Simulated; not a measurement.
**MgTe: single points about a listed cell**

How do energy, forces, pressure and gap of MgTe change under random distortions, swapped elements, other functionals? Each case is one self-consistent run.

Method: DFT PBE, scalar-relativistic, plane waves, PAW.

1 further run of the same task is left out (set aside as unsound or not needed).

## Step 1: The structure to begin with

It takes space group P6_3mc (No. 186, hexagonal). Conventional cell: a = 4.540 Å, b = 4.540 Å, c = 7.395 Å, α = 90.00°, β = 90.00°, γ = 120.00°. Mg (site symmetry 3m) has 4 Te at 2.74 to 2.79 Å as nearest neighbours. Around Te (site symmetry 3m) lie 4 Mg at 2.74 to 2.79 Å.

As a file:

```xyz
4
Lattice="4.5400 0.0000 0.0000 -2.2700 3.9318 0.0000 0.0000 0.0000 7.3950" Properties=species:S:1:pos:R:3 pbc="T T T"
Mg    0.0000    2.6212    0.0000
Mg    2.2700    1.3106    3.6975
Te    0.0000    2.6212    2.7361
Te    2.2700    1.3106    6.4336
```

The structure comes from the Crystallography Open Database.

## Step 2: A random distortion, cell strained

What differs from the listed cell: strain xx, yy, zz, yz, xz, xy = +4.8, +3.9, +4.2, +0.2, +0.1, -0.4 %; atoms moved by 0.06 Å root mean square, at most 0.08 Å.

Contents of input.yaml:

```yaml
crystal:
  lattice:
    - [4.758330718, -0.0167072074, 0.0055842025]
    - [-2.3936342251, 4.0947073754, 0.0034987101]
    - [0.00909585, 0.011832, 7.7045547]
  atoms:
    - { symbol: Mg, position: [0.3320148401, 0.6736508215, -0.001908046] }
    - { symbol: Mg, position: [0.6780272795, 0.3264025898, 0.4989519946] }
    - { symbol: Te, position: [0.3362574093, 0.6611271587, 0.368943881] }
    - { symbol: Te, position: [0.6536982684, 0.3388194301, 0.8740121704] }
basis:
  ecutwfc: 420
kpoints:
  mp_grid: { grid: [6, 6, 4] }
hamiltonian:
  xc: pbe
scf:
  occupations: { method: gaussian, width: 0.02 }
output:
  forces: true
  stress: true
  eigenvalues: true
```

Launch:

```sh
> dft run input.yaml --threads 1 --pin off --max-ram 1331MiB --backend cpu --events-out ev --progress --plain --runs-dir out
```

What it wrote (excerpt; [...] marks lines left out):

```text
Warning: RAYON_NUM_THREADS=1 ignored (pool sized by the plan → 1); use --threads N
[...]
Pseudopotentials: kind: paw
Pseudopotential: Mg, paw, valence charge 10, recommended cutoff 420 eV (normal), Mg.paw
Pseudopotential: Te, paw, valence charge 16, recommended cutoff 420 eV (normal), Te.paw
Functional definition: PBE
[...]
Crystal: 4 atoms, lattice volume = 149.807 Å³
Basis set: ecut = 420 eV, 2881 PW (Γ), exchange–correlation on 64×64×108 points (8 copies of the dense FFT grid, shifted against one another)
Bands: 32, of which v1, the nominal top of the filled ones, is band 26 counted from 1 (25 counted from 0)
Symmetry: 1 space group operations
Space group: P1 (ITA 1), of the structure as read, at distance tolerance 5.3e-5 Å
k-points: 76 of 144 (time reversal used)
[...]
SCF iter   1: F=—  HF=-17810.945056 eV  |F-HF|=—  |Δ(HF+E_count)|=         —  Δρ=8.31e-4  dr2=2.18e-3  ethr=1.77e-3  ⟨swp⟩=8.2  Hψ=11510  notcnv=0
[...]
SCF iter   8: F=-17810.941522 eV  HF=-17810.941522 eV  |F-HF|=1.58e-8  |Δ(HF+E_count)|=   5.88e-8  Δρ=2.37e-6  dr2=1.42e-8  ethr=1.92e-10  ⟨swp⟩=4.8  Hψ=8027  notcnv=0
[...]
SCF converged after 8 iterations
Free energy (F): -17810.941522 eV
[...]
E sigma→0 (E₀):  -17810.941522 eV
Fermi energy:    4.410894 eV
[...]
--- Forces (eV/Å), atoms counted from 1 ---
  atom   1  Mg    -0.12659769    -0.03867575    -0.08050693
  atom   2  Mg    -0.15364066     0.02533537    -0.07279860
  atom   3  Te     0.10505854    -0.00597149     0.18796795
  atom   4  Te     0.17518183     0.01931090    -0.03465913
[...]
--- Stress (GPa, compression-positive) ---
       -2.558041       0.007024      -0.186648
        0.007024      -2.300840      -0.052535
       -0.186648      -0.052535      -2.131214
  P = ⅓ Tr σ = -2.3300 GPa (-23.300 kbar)
--- Band table (eV; the first three rows and the last of 76) ---
[...]
```

Run time: 64 s. Hardware: 1 thread of an x86-64 CPU, shared host; peak memory 0.54 GiB.

## Step 3: Functional and cell changed: PBEsol

What differs from the listed cell: strain xx, yy, zz, yz, xz, xy = +5.8, +5.8, +2.8, +0.0, +0.0, +0.0 %; atoms moved by 0.15 Å root mean square, at most 0.15 Å.

Contents of input.yaml:

```yaml
crystal:
  lattice:
    - [4.8051835388, 0.0, 0.0]
    - [-2.4025917694, 4.1614110144, 0.0]
    - [0.0, 0.0, 7.60509195]
  atoms:
    - { symbol: Mg, position: [0.3333333333, 0.6666666667, 0.0202839757] }
    - { symbol: Mg, position: [0.6666666667, 0.3333333333, 0.5202839757] }
    - { symbol: Te, position: [0.3333333333, 0.6666666667, 0.3497160243] }
    - { symbol: Te, position: [0.6666666667, 0.3333333333, 0.8497160243] }
basis:
  ecutwfc: 420
kpoints:
  mp_grid: { grid: [6, 6, 4] }
hamiltonian:
  xc: pbesol
scf:
  occupations: { method: gaussian, width: 0.02 }
output:
  forces: true
  stress: true
  eigenvalues: true
  populations: true
  write_density: true
  write_potential: true
  elf: true
  volumetric_format: npy
```

Launch:

```sh
> dft run input.yaml --threads 1 --pin off --max-ram 1331MiB --backend cpu --events-out ev --progress --plain --runs-dir out
```

What it wrote:

```text
Warning: RAYON_NUM_THREADS=1 ignored (pool sized by the plan → 1); use --threads N
Engine: dft, x86_64-unknown-linux-gnu
[... 3 set-up lines as earlier in the session ...]
Functional definition: PBEsol
  exchange = pbesol_x
  correlation = pbesol_c
Crystal: 4 atoms, lattice volume = 152.074 Å³
Basis set: ecut = 420 eV, 2941 PW (Γ), exchange–correlation on 72×72×108 points (8 copies of the dense FFT grid, shifted against one another)
Bands: 32, of which v1, the nominal top of the filled ones, is band 26 counted from 1 (25 counted from 0)
Symmetry: 12 space group operations
Space group: P63mc (ITA 186), of the structure as read, at distance tolerance 5.3e-5 Å
k-points: 21 of 144 (time reversal used)
Non-local potential: Mg, projectors of the file, l = 0: 3, l = 1: 2, l = 2: 1
Non-local potential: Te, projectors of the file, l = 0: 2, l = 1: 2, l = 2: 2, l = 3: 2
PAW form: soft (Blöchl's): semilocal exchange-correlation on the pseudo side does not see the compensation charge
PAW frozen core: Mg, regenerated for the run's functional, and the local potential with it (the file was generated under x = pbe(κ = 0.804, μ = 0.2195149727645171), c = pbe(β = 0.06672455060314922))
PAW frozen core: Te, regenerated for the run's functional, and the local potential with it (the file was generated under x = pbe(κ = 0.804, μ = 0.2195149727645171), c = pbe(β = 0.06672455060314922))
PAW one-centre angular grid: Mg, 110 points (default); XC on 64 Gauss nodes
PAW one-centre angular grid: Te, 590 points (default); XC on 64 Gauss nodes
Initial density: superposition of atomic densities (neutral atoms: chi_scale 0, normalization atom), corrected by the library's trained network
Initial wavefunctions: pseudopotential atomic-orbital guess
Functional: x = pbesol(κ = 0.804, μ = 0.12345679012345678), c = pbesol(β = 0.046)
SCF iter   1: F=—  HF=-17629.516093 eV  |F-HF|=—  |Δ(HF+E_count)|=         —  Δρ=2.00e-3  dr2=7.71e-3  ethr=1.77e-3  ⟨swp⟩=8.1  Hψ=3400  notcnv=0
preconditioner: auto → Resta (q_TF=auto, 2.281 Å⁻¹)  ε∞=3.2  [insulator: Δε(μ)=1.700 eV  Ē_g=8.076 eV  σ=0.020 eV  W_gap=1.00  n_scr=34 (ndim 8)  ℏωp=12.0 eV  f_vac=0.147  D(μ)=0.00/eV (n_scr^D=0)  ε∞_Penn≈3.2]
SCF iter   2: F=—  HF=-17629.513701 eV  |F-HF|=—  |Δ(HF+E_count)|=   2.39e-3  Δρ=9.35e-4  dr2=1.97e-3  ethr=1.48e-5  ⟨swp⟩=2.8  Hψ=1434  notcnv=0  defer=37
SCF iter   3: F=—  HF=-17629.513721 eV  |F-HF|=—  |Δ(HF+E_count)|=   2.06e-5  Δρ=2.58e-4  dr2=1.68e-4  ethr=3.78e-6  ⟨swp⟩=2.2  Hψ=1048  notcnv=0  defer=37
SCF iter   4: F=—  HF=-17629.513795 eV  |F-HF|=—  |Δ(HF+E_count)|=   7.38e-5  Δρ=7.79e-5  dr2=1.60e-5  ethr=3.23e-7  ⟨swp⟩=2.8  Hψ=1064  notcnv=0  defer=37
SCF iter   5: F=—  HF=-17629.513782 eV  |F-HF|=—  |Δ(HF+E_count)|=   1.38e-5  Δρ=2.68e-5  dr2=1.29e-6  ethr=3.08e-8  ⟨swp⟩=2.0  Hψ=1013  notcnv=0  defer=37
SCF iter   6: F=—  HF=-17629.513784 eV  |F-HF|=—  |Δ(HF+E_count)|=   2.41e-6  Δρ=8.52e-6  dr2=1.21e-7  ethr=2.48e-9  ⟨swp⟩=2.0  Hψ=1013  notcnv=0  defer=37
SCF iter   7: F=-17629.513784 eV  HF=-17629.513784 eV  |F-HF|=3.01e-8  |Δ(HF+E_count)|=   3.11e-7  Δρ=1.70e-6  dr2=6.03e-9  ethr=1.92e-10  ⟨swp⟩=14.6  Hψ=4972  notcnv=0
SCF 1 converged in 7 iterations: F = -17629.513784 eV  dr2 = 6.03e-9
SCF converged after 7 iterations
Free energy (F): -17629.513784 eV
Harris-Foulkes:  -17629.513784 eV  (|F-HF|=3.01e-8)
Internal energy: -17629.513784 eV  (E = F + TS)
E sigma→0 (E₀):  -17629.513784 eV
Fermi energy:    4.155265 eV
--- Per-component energies (eV) ---
  E_band       = -1393.725545
  E_kinetic    = 511.027401
  E_local      = -6974.745787  (includes V_loc(G=0)·N_el)
  E_nonlocal   = -422.045942
  E_hartree    = 3295.372575
  E_xc         = -302.257728
  E_vxc        = -280.378629  (∫ρ·V_xc dr)
  E_paw        = -9734.157963  (= ΣΔE_a)
  E_vpaw       = -818.327924  (= ΣTr[D̂ρ^β])
  E_aug_tail   = -0.000387  (compensation charges beyond the density's cutoff)
  E_ewald      = -4003.573310
  E_core_change = 0.867355  (= ΣΔE_core)
  E_smearing   = -0.000000  (= −TS)
  E_closure    = -0.000000  (closes the sum)
  Σ components = -17629.513784   (vs F -17629.513784, Δ=0.00e0)
--- Forces (eV/Å), atoms counted from 1 ---
  atom   1  Mg     0.00000000     0.00000000    -2.18003783
  atom   2  Mg     0.00000000    -0.00000000    -2.18003783
  atom   3  Te    -0.00000000     0.00000000     2.18003928
  atom   4  Te    -0.00000000    -0.00000000     2.18003928
  max |Σ_I F_I| component: 2.91e-6 eV/Å
--- Stress (GPa, compression-positive) ---
       -4.498415       0.000000      -0.000000
        0.000000      -4.498415       0.000000
       -0.000000       0.000000       4.687561
  P = ⅓ Tr σ = -1.4364 GPa (-14.364 kbar)
--- Band table (eV; the first three rows and the last of 21) ---
  k-point 0: bands = ["-71.8836", "-71.8836", "-38.8303", "-38.8303", "-38.8303", "-38.8303", "-38.8131", "-38.8131", "-31.8677", "-31.8674", "-31.8428", "-31.8428", "-31.8426", "-31.8426", "-31.8119", "-31.8119", "-31.8119", "-31.8119", "-6.7807", "-6.2686", "-0.0675", "2.7127", "2.7958", "2.7958", "3.2988", "3.2988", "5.0116", "6.0640", "8.2413", "8.2413", "9.1922", "9.4410"]
  k-point 1: bands = ["-71.8836", "-71.8836", "-38.8303", "-38.8303", "-38.8303", "-38.8303", "-38.8131", "-38.8131", "-31.8677", "-31.8674", "-31.8428", "-31.8428", "-31.8427", "-31.8427", "-31.8119", "-31.8119", "-31.8119", "-31.8119", "-6.7146", "-6.3542", "0.2225", "2.0405", "2.8620", "2.8620", "3.2165", "3.2165", "5.6791", "6.1881", "8.2871", "8.2871", "8.7388", "9.0572"]
  k-point 2: bands = ["-71.8836", "-71.8836", "-38.8303", "-38.8303", "-38.8303", "-38.8303", "-38.8131", "-38.8131", "-31.8675", "-31.8675", "-31.8427", "-31.8427", "-31.8427", "-31.8427", "-31.8119", "-31.8119", "-31.8119", "-31.8119", "-6.5440", "-6.5440", "1.0024", "1.0024", "3.0313", "3.0313", "3.0313", "3.0313", "6.3173", "6.3173", "8.5481", "8.5481", "8.5481", "8.5481"]
  k-point 20: bands = ["-71.8836", "-71.8836", "-38.8304", "-38.8304", "-38.8304", "-38.8304", "-38.8131", "-38.8131", "-31.8674", "-31.8674", "-31.8428", "-31.8428", "-31.8428", "-31.8428", "-31.8118", "-31.8118", "-31.8118", "-31.8118", "-6.2563", "-6.2563", "0.5481", "0.5481", "1.7041", "1.7041", "2.4817", "2.4817", "6.6869", "6.6869", "7.9698", "7.9698", "9.2575", "9.2575"]
--- Löwdin populations: 4 sites ---
  site symbol       q [e]
     0     Mg      8.6896
     1     Mg      8.6896
     2     Te     17.1655
     3     Te     17.1655
  spilling = 0.005572 (of n_electrons = 52.000000)
```

Run time: 23 s. Hardware: 1 thread of an x86-64 CPU, shared host; peak memory 0.4 GiB.

Site by site:

```csv
atom,Löwdin electrons
Mg1,8.69
Mg2,8.69
Te3,17.17
Te4,17.17
```

The Löwdin counts miss 0.29 of the 52 electrons, which the atomic orbitals do not span, so they are no charges.

Density in a lattice plane of the grid's cell (edges 4.81 and 7.61 Å, at 0.333 of the third edge), which holds Mg and Te.

Values in e/Å³, 12 rows by 8 columns:
```
 0.12  0.05  0.06  0.19  0.74  5.02  3.03  0.46
 0.12  0.04  0.05  0.21  1.35 13.09  8.22  0.59
 0.07  0.02  0.03  0.12  0.48  1.53  1.07  0.31
 0.04  0.01  0.02  0.06  0.18  0.35  0.30  0.13
 0.03  0.02  0.03  0.04  0.14  4.05  1.65  0.08
 0.07  0.07  0.07  0.07  0.30 17.52  7.42  0.10
 0.12  0.16  0.15  0.11  0.09  0.29  0.17  0.09
 0.12  0.19  0.17  0.10  0.05  0.04  0.04  0.06
 0.07  0.11  0.10  0.06  0.03  0.02  0.02  0.03
 0.04  0.05  0.05  0.03  0.02  0.02  0.02  0.02
 0.03  0.03  0.03  0.04  0.05  0.06  0.06  0.04
 0.07  0.04  0.05  0.09  0.21  0.37  0.32  0.16
```
Columns run along the first of these edges and rows up along the second, over one cell in 8 and 12 even steps from the bottom left corner. Atoms in the plane (fractional): Mg at (0.67, 0.52), Te at (0.67, 0.85).

ELF in the same plane.

Ten even steps from '0' (0.01) to '9' (0.77):
```
8511379986556799
9521489863002579
8511379751010479
7310268763002578
6200157876556788
4100026899999997
1000013665445664
1000001101332011
2233321014435201
6666664115435203
8888887302443016
9999998620000158
8988888631001357
7888876421001246
6777764210000024
4566642100000002
1344321000000000
1111111112222111
2100113567777654
6311257998778998
```
Columns run along the first of these edges and rows up along the second, over one cell in 16 and 20 even steps from the bottom left corner. Atoms in the plane (fractional): Mg at (0.67, 0.52), Te at (0.67, 0.85).

Both are smooth fields of the valence electrons: close to the nuclei they are not physical.

Outside the cores ELF peaks at 0.85 on the Te–Mg line, 1.5 Å from Te; 0.81 between the atoms, 1.3 Å from Mg.

## Step 4: Changed: accuracy low, ecutwfc left out

Edit input.yaml of step 3 so:

```diff
@@ -10,4 +10,2 @@
     - { symbol: Te, position: [0.6666666667, 0.3333333333, 0.8497160243] }
-basis:
-  ecutwfc: 420
 kpoints:
@@ -20,8 +18,4 @@
   forces: true
+  eigenvalues: true
   stress: true
-  eigenvalues: true
-  populations: true
-  write_density: true
-  write_potential: true
-  elf: true
-  volumetric_format: npy
+accuracy: low
```

Launch:

```sh
> dft run input.yaml --threads 1 --pin off --max-ram 1331MiB --backend cpu --events-out ev --progress --plain --runs-dir out
```

What it wrote (excerpt; [...] marks lines left out):

```text
Warning: RAYON_NUM_THREADS=1 ignored (pool sized by the plan → 1); use --threads N
[...]
[... 4 set-up lines as earlier in the session ...]
[...]
Crystal: 4 atoms, lattice volume = 152.074 Å³
Basis set: ecut = 420 eV, 2941 PW (Γ), exchange–correlation on 72×72×108 points (8 copies of the dense FFT grid, shifted against one another)
Bands: 32, of which v1, the nominal top of the filled ones, is band 26 counted from 1 (25 counted from 0)
[... 2 set-up lines as earlier in the session ...]
k-points: 21 of 144 (time reversal used)
[...]
SCF iter   1: F=—  HF=-17629.516093 eV  |F-HF|=—  |Δ(HF+E_count)|=         —  Δρ=2.00e-3  dr2=7.71e-3  ethr=1.77e-3  ⟨swp⟩=8.1  Hψ=3400  notcnv=0
[...]
SCF iter   7: F=-17629.513784 eV  HF=-17629.513784 eV  |F-HF|=3.00e-8  |Δ(HF+E_count)|=   3.11e-7  Δρ=1.70e-6  dr2=6.02e-9  ethr=1.92e-10  ⟨swp⟩=9.0  Hψ=2864  notcnv=0
[...]
SCF converged after 7 iterations
Free energy (F): -17629.513784 eV
[...]
E sigma→0 (E₀):  -17629.513784 eV
Fermi energy:    4.155265 eV
[...]
--- Forces (eV/Å), atoms counted from 1 ---
  atom   1  Mg     0.00000000     0.00000000    -2.18003589
  atom   2  Mg     0.00000000    -0.00000000    -2.18003589
  atom   3  Te    -0.00000000     0.00000000     2.18003846
  atom   4  Te    -0.00000000    -0.00000000     2.18003846
[...]
--- Stress (GPa, compression-positive) ---
       -4.498415       0.000000      -0.000000
        0.000000      -4.498415       0.000000
       -0.000000       0.000000       4.687563
  P = ⅓ Tr σ = -1.4364 GPa (-14.364 kbar)
--- Band table (eV; the first three rows and the last of 21) ---
[...]
```

Wall time 18 s (1 thread of an x86-64 CPU, shared host); peak memory 0.4 GiB.

```csv
run,ending,energy change,pressure (GPa),gap (eV),force (eV/Å),cycles,time
step 3,converged,0,-1.4,1.71,2.18,7,23 s
variant,converged,0.0 meV/atom,-1.4,1.71,2.18,7,18 s
```

The changed keys (accuracy and ecutwfc) make no visible difference here (energy 0.0 meV/atom).

## Step 5: One element swapped, cell strained: Te → S, first probe

What differs from the listed cell: S takes all sites of Te, and lengths are scaled by 0.929 as a first guess of the size; strain xx, yy, zz, yz, xz, xy = +4.5, +4.5, +4.5, +0.0, +0.0, +0.0 %.

Contents of input.yaml:

```yaml
crystal:
  lattice:
    - [4.409212471, 0.0, 0.0]
    - [-2.2046062355, 3.8184900105, 0.0]
    - [0.0, 0.0, 7.1819629316]
  atoms:
    - { symbol: Mg, position: [0.3333333333, 0.6666666667, 0.0] }
    - { symbol: Mg, position: [0.6666666667, 0.3333333333, 0.5] }
    - { symbol: S, position: [0.3333333333, 0.6666666667, 0.37] }
    - { symbol: S, position: [0.6666666667, 0.3333333333, 0.87] }
basis:
  ecutwfc: 420
kpoints:
  mp_grid: { grid: [6, 6, 4] }
hamiltonian:
  xc: pbe
scf:
  occupations: { method: gaussian, width: 0.1 }
output:
  forces: true
  stress: true
  eigenvalues: true
```

Launch:

```sh
> dft run input.yaml --threads 1 --pin off --max-ram 1331MiB --backend cpu --events-out ev --progress --plain --runs-dir out
```

What it wrote (excerpt; [...] marks lines left out):

```text
[...]
SCF converged after 7 iterations
Free energy (F): -5656.512626 eV
[...]
E sigma→0 (E₀):  -5656.512626 eV
Fermi energy:    2.243079 eV
[...]
--- Forces (eV/Å), atoms counted from 1 ---
  atom   1  Mg     0.00000000    -0.00000000    -0.11921948
  atom   2  Mg     0.00000000     0.00000000    -0.11921948
  atom   3  S      0.00000000    -0.00000000     0.11922144
  atom   4  S      0.00000000     0.00000000     0.11922144
[...]
--- Stress (GPa, compression-positive) ---
       -8.431478       0.000000       0.000000
        0.000000      -8.431478      -0.000000
        0.000000       0.000000      -8.747164
  P = ⅓ Tr σ = -8.5367 GPa (-85.367 kbar)
--- Band table (eV; the first three rows and the last of 21) ---
  k-point 0: bands = ["-73.6649", "-73.6649", "-40.4208", "-40.4208", "-40.4207", "-40.4207", "-40.4136", "-40.4131", "-9.4234", "-9.0656", "-1.2523", "0.8528", "0.8528", "1.0527", "1.1355", "1.1355", "3.3476", "5.0451", "8.1249", "8.1249"]
[...]
```

It took 10 s on 1 thread of an x86-64 CPU, shared host; peak memory 0.34 GiB.

## Step 6: Substitution of an element, cell strained: Te → S

Edit input.yaml of step 5 so:

```diff
@@ -13,3 +13,3 @@
 kpoints:
-  mp_grid: { grid: [6, 6, 4] }
+  mp_grid: { grid: [9, 9, 4] }
 hamiltonian:
@@ -17,3 +17,3 @@
 scf:
-  occupations: { method: gaussian, width: 0.1 }
+  occupations: { method: gaussian, width: 0.02 }
 output:
```

Launch:

```sh
> dft run input.yaml --threads 1 --pin off --max-ram 1331MiB --backend cpu --events-out ev --progress --plain --runs-dir out
```

What it wrote (excerpt; [...] marks lines left out):

```text
Warning: RAYON_NUM_THREADS=1 ignored (pool sized by the plan → 1); use --threads N
[...]
[... 2 set-up lines as earlier in the session ...]
Pseudopotential: S, paw, valence charge 6, recommended cutoff 420 eV (normal), S.paw
[... 1 set-up line as earlier in the session ...]
[...]
Crystal: 4 atoms, lattice volume = 120.919 Å³
Basis set: ecut = 420 eV, 2347 PW (Γ), exchange–correlation on 60×60×100 points (8 copies of the dense FFT grid, shifted against one another)
Bands: 20, of which v1, the nominal top of the filled ones, is band 16 counted from 1 (15 counted from 0)
[... 1 set-up line as earlier in the session ...]
Space group: P63mc (ITA 186), of the structure as read, at distance tolerance 4.9e-5 Å
k-points: 36 of 324 (time reversal used)
[...]
SCF iter   7: F=-5656.512967 eV  HF=-5656.512967 eV  |F-HF|=1.33e-8  |Δ(HF+E_count)|=   6.10e-8  Δρ=3.51e-6  dr2=2.18e-8  ethr=3.13e-10  ⟨swp⟩=6.0  Hψ=3021  notcnv=0
[...]
SCF converged after 7 iterations
Free energy (F): -5656.512967 eV
[...]
E sigma→0 (E₀):  -5656.512967 eV
Fermi energy:    2.241330 eV
[...]
--- Forces (eV/Å), atoms counted from 1 ---
  atom   1  Mg    -0.00000000    -0.00000000    -0.11916428
  atom   2  Mg    -0.00000000     0.00000000    -0.11916428
  atom   3  S      0.00000000    -0.00000000     0.11917201
  atom   4  S      0.00000000     0.00000000     0.11917201
[...]
--- Stress (GPa, compression-positive) ---
       -8.432836       0.000000       0.000000
       -0.000000      -8.432836      -0.000000
        0.000000       0.000000      -8.745172
  P = ⅓ Tr σ = -8.5369 GPa (-85.369 kbar)
--- Band table (eV; the first three rows and the last of 36) ---
  k-point 0: bands = ["-73.6648", "-73.6648", "-40.4206", "-40.4206", "-40.4206", "-40.4206", "-40.4134", "-40.4129", "-9.4237", "-9.0660", "-1.2525", "0.8525", "0.8525", "1.0525", "1.1351", "1.1351", "3.3474", "5.0450", "8.1248", "8.1248"]
[...]
```

Wall time 17 s (1 thread of an x86-64 CPU, shared host); peak memory 0.36 GiB.

[end of part 1 of 2]
